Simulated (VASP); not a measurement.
Crystal: InTe.

```
Te In
1.0
     0.00000    3.08000    3.08000
     3.08000    0.00000    3.08000
     3.08000    3.08000    0.00000
Te In
1 1
Cartesian
  3.0800 3.0800 3.0800
  0.0000 0.0000 0.0000
```

| Property | Result |
| --- | --- |
| Program | VASP 6.6.1 |
| Task | relaxation of cell and atoms |
| Functional | optB88-vdW |
| Potentials or basis | VASP PAW PBE potentials, release 64 (Te, In_d) |
| Cutoff | 600 eV |
| k mesh | 8 × 8 × 8 |
| Occupations | fermi-dirac, width 0.05 eV |
| Spin | no spin polarisation |

At the start: pressure 3.2 GPa; volume 29.22 Å³/atom.

Task: How do energy, volume and symmetry change on relaxing?

Result: Over 3 steps the energy falls by 18.4 meV/atom and the volume is 31.20 Å³/atom (+6.8 %); space group Fm-3m (No. 225, to 0.05 Å).

Step by step:
```tsv
step	energy change (eV)	largest force (eV/Å)	pressure (GPa)	volume (Å³)
1	0.0000	0.0000	3.19	58.44
2	-0.0345	0.0000	-0.65	63.50
3	-0.0368	0.0000	-0.03	62.40
```

Final structure:
```cif
data_structure
_symmetry_space_group_name_H-M 'P 1'
_symmetry_Int_Tables_number 1
_cell_length_a 4.4521
_cell_length_b 4.4521
_cell_length_c 4.4521
_cell_angle_alpha 60.000
_cell_angle_beta 60.000
_cell_angle_gamma 60.000
_cell_volume 62.40
loop_
_atom_site_label
_atom_site_type_symbol
_atom_site_fract_x
_atom_site_fract_y
_atom_site_fract_z
_atom_site_occupancy
Te1 Te 0.50000 0.50000 0.50000 1
In1 In 0.00000 0.00000 0.00000 1
```

Caveat: the PAW data sets were made with another functional, which shifts forces and pressure a little.

The optB88-vdW cell relaxation behind this (2 atoms in its input) took 2.7 min on one MPI rank of AMD EPYC 9R45 (Zen 5). The command was `mpirun -np 1 vasp_std > vasp.out`. The host was shared, so the time is rough.
